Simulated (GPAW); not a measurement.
# Ni (Fm-3m) in GPAW: further runs, part 2 of 2

GPAW 26.7.0. Earlier steps stand in the parts before.

## 6. Relaxation of cell and atoms, BLYP, collinear spin, ferromagnetic start, target pressure -1 GPa, at which the enthalpy is minimised

run.py reads:

```python
from ase import Atoms
from ase.filters import FrechetCellFilter
from ase.io import write
from ase.optimize import BFGS
from ase.units import GPa
from gpaw import GPAW, PW, setup_paths

setup_paths.insert(0, '.')

atoms = Atoms(['Ni'],
              cell=[[0.0, 1.737572933, 1.737572933],
                    [1.737572933, 0.0, 1.737572933],
                    [1.737572933, 1.737572933, 0.0]],
              scaled_positions=[[0.0, 0.0, 0.0]],
              pbc=True)
atoms.set_initial_magnetic_moments([1.0])

calc = GPAW(mode=PW(600),
            xc='BLYP',
            kpts={'size': (13, 13, 13), 'gamma': True},
            occupations={'name': 'fermi-dirac', 'width': 0.05},
            nbands=17,
            convergence={'density': 1e-05, 'forces': 0.0001},
            eigensolver='davidson',
            maxiter=150,
            txt='gpaw.txt')
atoms.calc = calc
opt = BFGS(FrechetCellFilter(atoms, scalar_pressure=-1 * GPa), trajectory='relax.traj', logfile='-')
done = opt.run(fmax=0.05, steps=100)
calc.write('gs.gpw')
write('result.traj', atoms)
print('Converged:', done)
print('Cell:', atoms.cell.cellpar().round(4))
print('Volume:', round(atoms.get_volume(), 4))
print(atoms.get_scaled_positions().round(5))
```

Potentials or basis: PAW data sets generated in the run's folder for this functional, pw.

Command:

```bash
gpaw-setup -f BLYP Ni
OMP_NUM_THREADS=1 python run.py
```

gpaw.txt:

```text
__  _  _
 | _ |_)|_||  |
 |__||  | ||/\| - 26.7.0

Input parameters:
  mode=PW(ecut=600.0),
  convergence={'density': 1e-05, 'forces': 0.0001},
  eigensolver=Davidson(niter=2),
  kpts=MonkhorstPack(size=(13, 13, 13), gamma=True),
  maxiter=150,
  nbands=17,
  occupations=Occupations(name='fermi-dirac', width=0.05),
  xc=XC(name='BLYP')

Diagonalizing LCAO Hamiltonian
Converting LCAO to pw mode

       Ni

Atoms  # Å, Bohr magnetons
|   | symbol |        x |        y |        z |    initial magnetic moments |
|---|--------|----------|----------|----------|-----------------------------|
| 0 |     Ni | 0.000000 | 0.000000 | 0.000000 | ( 0.0000,  0.0000,  1.0000) |

Unit cell  # Å
| periodic |        x |        y |        z |  lengths |    angles |
|----------|----------|----------|----------|----------|-----------|
|      yes | 0.000000 | 1.737573 | 1.737573 | 2.457299 | 60.000000 |
|      yes | 1.737573 | 0.000000 | 1.737573 | 2.457299 | 60.000000 |
|      yes | 1.737573 | 1.737573 | 0.000000 | 2.457299 | 60.000000 |

Number of symmetries: 48
Symmetry operations  # r_c * U_cc + t_c -> r_c
|    | kind |            matrix            |
|----|------|------------------------------|
|  0 |  σ   |  1, 0, 0,  1, 0,-1,  1,-1, 0 |
|  1 |  C2  |  1, 0, 0,  1,-1, 0,  1, 0,-1 |
|  2 |  E   |  1, 0, 0,  0, 1, 0,  0, 0, 1 |
|  3 |  σ   |  1, 0, 0,  0, 0, 1,  0, 1, 0 |
|  4 |  C4  |  1, 0,-1,  1, 0, 0,  1,-1, 0 |
|  5 |  S6  |  1, 0,-1,  1,-1, 0,  1, 0, 0 |
|  6 |  σ   |  1, 0,-1,  0, 1,-1,  0, 0,-1 |
|  7 |  C3  |  1, 0,-1,  0, 0,-1,  0, 1,-1 |
|  8 |  S6  |  1,-1, 0,  1, 0, 0,  1, 0,-1 |
[... 149 lines left out ...]
SCF iterations
|iter     | |      energy | eigst |  dens |force |  magmom |
|---------|-|-------------|-------|-------|------|---------|
|iter:   1| |   -6.186545 | -0.08 |       |      |  +1.0009|
|iter:   2| |   -6.190872 | -1.35 | -1.36 |      |  +0.9828|
|iter:   3| |   -6.240310 | -2.62 | -1.42 |      |  +0.8061|
|iter:   4| |   -6.255262 | -3.17 | -1.70 |      |  +0.6303|
|iter:   5| |   -6.255443 | -4.93 | -3.00 |      |  +0.6292|
|iter:   6| |   -6.255577c| -5.69 | -3.23 |      |  +0.6234|
|iter:   7| |   -6.255568c| -6.63 | -3.40 |      |  +0.6224|
|iter:   8| |   -6.255575c| -7.61c| -4.04 |      |  +0.6228|
|iter:   9| |   -6.255578c| -8.37c| -4.50 |      |  +0.6229|
[... 323 lines left out ...]
|   | symbol |         x |         y |        z |    initial magnetic moments |
|---|--------|-----------|-----------|----------|-----------------------------|
| 0 |     Ni | -0.000000 | -0.000000 | 0.000000 | ( 0.0000,  0.0000,  0.6610) |

Unit cell  # Å
| periodic |         x |         y |         z |  lengths |    angles |
|----------|-----------|-----------|-----------|----------|-----------|
|      yes | -0.000000 |  1.790702 |  1.790702 | 2.532435 | 60.000000 |
|      yes |  1.790702 | -0.000000 |  1.790702 | 2.532435 | 60.000000 |
|      yes |  1.790702 |  1.790702 | -0.000000 | 2.532435 | 60.000000 |

Number of symmetries: 48
Symmetry operations  # r_c * U_cc + t_c -> r_c
|    | kind |            matrix            |
|----|------|------------------------------|
|  0 |  σ   |  1, 0, 0,  1, 0,-1,  1,-1, 0 |
|  1 |  C2  |  1, 0, 0,  1,-1, 0,  1, 0,-1 |
|  2 |  E   |  1, 0, 0,  0, 1, 0,  0, 0, 1 |
|  3 |  σ   |  1, 0, 0,  0, 0, 1,  0, 1, 0 |
|  4 |  C4  |  1, 0,-1,  1, 0, 0,  1,-1, 0 |
|  5 |  S6  |  1, 0,-1,  1,-1, 0,  1, 0, 0 |
|  6 |  σ   |  1, 0,-1,  0, 1,-1,  0, 0,-1 |
|  7 |  C3  |  1, 0,-1,  0, 0,-1,  0, 1,-1 |
|  8 |  S6  |  1,-1, 0,  1, 0, 0,  1, 0,-1 |
[... 210 lines left out ...]
No gap
No difference between direct/indirect transitions

Stress tensor  # eV/Ang^3
|        x |         y |         z |
|----------|-----------|-----------|
| 0.001044 |  0.000000 |  0.000000 |
| 0.000000 |  0.001044 | -0.000000 |
| 0.000000 | -0.000000 |  0.001044 |

Forces  # eV/Ang
|        x |       y |       z |
|----------|---------|---------|
| -0.00000 | 0.00000 | 0.00000 |  # Ni   0

Interpolating wave functions to new cell

       Ni

Atoms  # Å, Bohr magnetons
|   | symbol |         x |         y |        z |    initial magnetic moments |
|---|--------|-----------|-----------|----------|-----------------------------|
| 0 |     Ni | -0.000000 | -0.000000 | 0.000000 | ( 0.0000,  0.0000,  0.6652) |

Unit cell  # Å
| periodic |        x |         y |         z |  lengths |    angles |
|----------|----------|-----------|-----------|----------|-----------|
|      yes | 0.000000 |  1.793448 |  1.793448 | 2.536318 | 60.000000 |
|      yes | 1.793448 | -0.000000 |  1.793448 | 2.536318 | 60.000000 |
|      yes | 1.793448 |  1.793448 | -0.000000 | 2.536318 | 60.000000 |

Number of symmetries: 48
Symmetry operations  # r_c * U_cc + t_c -> r_c
|    | kind |            matrix            |
|----|------|------------------------------|
|  0 |  σ   |  1, 0, 0,  1, 0,-1,  1,-1, 0 |
|  1 |  C2  |  1, 0, 0,  1,-1, 0,  1, 0,-1 |
|  2 |  E   |  1, 0, 0,  0, 1, 0,  0, 0, 1 |
|  3 |  σ   |  1, 0, 0,  0, 0, 1,  0, 1, 0 |
|  4 |  C4  |  1, 0,-1,  1, 0, 0,  1,-1, 0 |
|  5 |  S6  |  1, 0,-1,  1,-1, 0,  1, 0, 0 |
|  6 |  σ   |  1, 0,-1,  0, 1,-1,  0, 0,-1 |
|  7 |  C3  |  1, 0,-1,  0, 0,-1,  0, 1,-1 |
|  8 |  S6  |  1,-1, 0,  1, 0, 0,  1, 0,-1 |
[... 208 lines left out ...]
No gap
No difference between direct/indirect transitions

Stress tensor  # eV/Ang^3
|         x |         y |        z |
|-----------|-----------|----------|
|  0.005958 | -0.000000 | 0.000000 |
| -0.000000 |  0.005958 | 0.000000 |
|  0.000000 |  0.000000 | 0.005958 |

Forces  # eV/Ang
|       x |       y |        z |
|---------|---------|----------|
| 0.00000 | 0.00000 | -0.00000 |  # Ni   0

# Writing to gs.gpw (mode='')
```

Results:

| Quantity | Value |
| --- | --- |
| Free energy | -6.3162 eV |
| Relaxed volume | 11.54 Å³/atom |
| Relaxed cell | a = 2.536 Å, b = 2.536 Å, c = 2.536 Å, α = 60.00°, β = 60.00°, γ = 60.00° |
| Space group after relaxing (to 0.05 Å) | Fm-3m (No. 225) |
| Energy change on relaxing (the enthalpy is what falls) | -53.9 meV/atom |
| Ionic steps | 4 |
| Pressure after relaxing | -1.0 GPa |
| Band gap on the k mesh | none (metal or under the smearing width) |
| Net moment | 0.63 μB per cell |
| Site moments | Ni +0.67 μB |

The path:
```
step  energy change (eV)  largest force (eV/Å)  pressure (GPa)  volume (Å³)
   1              0.0000                0.0000           19.41        10.49
   2             -0.0477                0.0000            6.06        11.11
   3             -0.0541                0.0000           -0.17        11.48
   4             -0.0539                0.0000           -0.95        11.54
```

Final structure:
```
CELL_PARAMETERS angstrom
0.00000 1.79345 1.79345
1.79345 0.00000 1.79345
1.79345 1.79345 0.00000
ATOMIC_POSITIONS crystal
Ni 0.00000 0.00000 0.00000
```

Levels at points of the mesh, in eV from the Fermi level:
Spin up:
```tsv
k point	band 6	band 7	band 8	band 9	band 10	band 11
(0.00, 0.00, 0.00)	-2.35	-2.35	-1.25	-1.25	23.44	26.36
```
Spin down:
```csv
k point,band 6,band 7,band 8,band 9,band 10,band 11
"(0.00, 0.00, 0.00)",-1.60,-1.60,-0.68,-0.68,23.29,26.37
```

Caveat: each step starts from the last one's moments, so a moment once lost doesn't come back; the stock nickel data set gives pressures a few GPa off other programs; the real-space grid changes only in steps as the cell moves.

## 7. The runs side by side

| task | level | potentials or basis | cell | smearing | optimizer | fmax | max steps | convergence | eigensolver | gap on the mesh (eV) | pressure (GPa) | moment (μB) |
| --- | --- | --- | --- | --- | --- | --- | --- | --- | --- | --- | --- | --- |
| single point | RPBE | the program's PAW data sets (release 1.2.1) made for this functional, pw | as given | gaussian 0.05 eV | - | - | - | - | - | none | 17.0 | 0.64 |
| single point | RPBE | the program's PAW data sets (release 1.2.1) made for this functional, pw | as given | gaussian 0.02 eV | - | - | - | - | - | none | 17.0 | 0.64 |
| single point | LDA | the program's PAW data sets (release 1.2.1) made for this functional, pw | as given | gaussian 0.02 eV | - | - | - | - | - | none | -8.4 | 0.62 |
| relaxation of cell and atoms | revPBE | the program's PAW data sets (release 1.2.1) made for this functional, pw | relaxed | fermi-dirac 0.05 eV | FIRE | 0.02 eV/Å | 40 | density=1e-05 forces=0.0001 | - | none | -0.2 | 0.64 |
| relaxation of cell and atoms | BLYP | PAW data sets generated in the run's folder for this functional, pw | relaxed to -1 GPa | fermi-dirac 0.05 eV | BFGS | 0.05 eV/Å | 100 | density=1e-05 forces=0.0001 | davidson | none | -1.0 | 0.63 |

Alike in all rows: spin collinear, ferromagnetic start; k mesh 13 × 13 × 13; cutoff (eV) 600.

Caveats: the stock nickel data set gives pressures a few GPa off other programs; so large a pressure means that the cell lies far from this level's equilibrium, or that cutoff or potentials fall short (some runs); each step starts from the last one's moments, so a moment once lost doesn't come back (some runs); the real-space grid changes only in steps as the cell moves (some runs).

Absolute energies hang on the potentials; compare differences alone.
